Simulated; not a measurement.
The calculation used an electronic-structure code, DFT PBE, scalar-relativistic, plane waves, PAW. All cells share a 420 eV cutoff and Γ-centred k meshes spaced about 0.3 Å⁻¹ or finer (0.25 for metals, 2π included). No spin polarisation.

All energies are static (0 K, no zero-point motion).

Two relaxed structures of Li₅Sn₂:

A.

```
CELL_PARAMETERS angstrom
2.35866 1.36177 6.59303
-2.35866 1.36177 6.59303
0.00000 -2.72355 6.59303
ATOMIC_POSITIONS crystal
Li 0.50000 0.50000 0.50000
Li 0.64558 0.64558 0.64558
Li 0.21410 0.21410 0.21410
Li 0.78590 0.78590 0.78590
Li 0.35442 0.35442 0.35442
Sn 0.92618 0.92618 0.92618
Sn 0.07382 0.07382 0.07382
```

B.

```
CELL_PARAMETERS angstrom
-3.38644 3.38644 3.19471
3.38644 -3.38644 3.19471
3.38644 3.38644 -3.19471
ATOMIC_POSITIONS crystal
Li 0.15521 0.15521 0.54641
Li 0.60880 0.60880 0.45359
Li 0.15521 0.60880 0.00000
Li 0.60880 0.15521 0.00000
Li 0.70848 0.70848 0.00000
Sn 0.13186 0.63186 0.50000
Sn 0.63186 0.13186 0.50000
```

Problem. Which would you expect to be lower, and how large is the difference?

Solution. A is lower, by 143 meV/atom. A has space group R-3m (No. 166), 18.2 Å³/atom and no gap on its mesh; B has space group I4mm (No. 107), 20.9 Å³/atom and no gap. Counting all near atoms (those within 1.25 times the shortest distance at each site; a plus sign parts nearer from farther groups; a slash parts the counts of unlike sites), A has Li 8+6, Sn 8+6 and B has Li 10/8+4, Sn 8+4. The denser one is the lower, and pressure would at first widen the difference. In A, Li on a site of symmetry -3m is surrounded by 8 Li at 2.88 Å and 6 Sn at 3.28 Å; Li on a site of symmetry 3m has 5 Li at 2.78–2.88 Å, 3 Sn at 2.92 Å, 3 Sn at 3.31 Å and 3 Li at 3.34 Å; around Sn lie 7 Li at 2.77–2.92 Å, 1 Sn at 2.92 Å and 6 Li at 3.28–3.31 Å; 1 more site not described. In B, around Li on a site of symmetry m lie 6 Li at 2.84–3.23 Å, 4 Sn at 2.89 Å and 2 Li at 3.70 Å; around Li on a site of symmetry 4mm lie 8 Li at 2.84–3.01 Å and 4 Sn at 3.42 Å; around Sn lie 8 Li at 2.89 Å, 2 Sn at 3.19 Å and 2 Li at 3.42 Å. Both come from trial cells of a structure search. A has the structure into which a cell as deposited in COD relaxes.

With atoms moved at random, A came back. B had no clear such test and can be a saddle point.

Wall-clock times, where recorded: PBE cell relaxation (4 runs, 7 atoms), 2.9 to 3.8 min each on one thread; PBE phonon run, 11 min on 3 threads. They ran on Arm Neoverse V2. Launch command of the longest: `dft run input.yaml --threads 3 --pin off --max-ram 7680MiB --backend cpu --events-out ev --progress --plain --runs-dir out`. The times give a sense of scale, and aren't a controlled comparison. The hosts were shared, so the times are rough. The program was a development build.
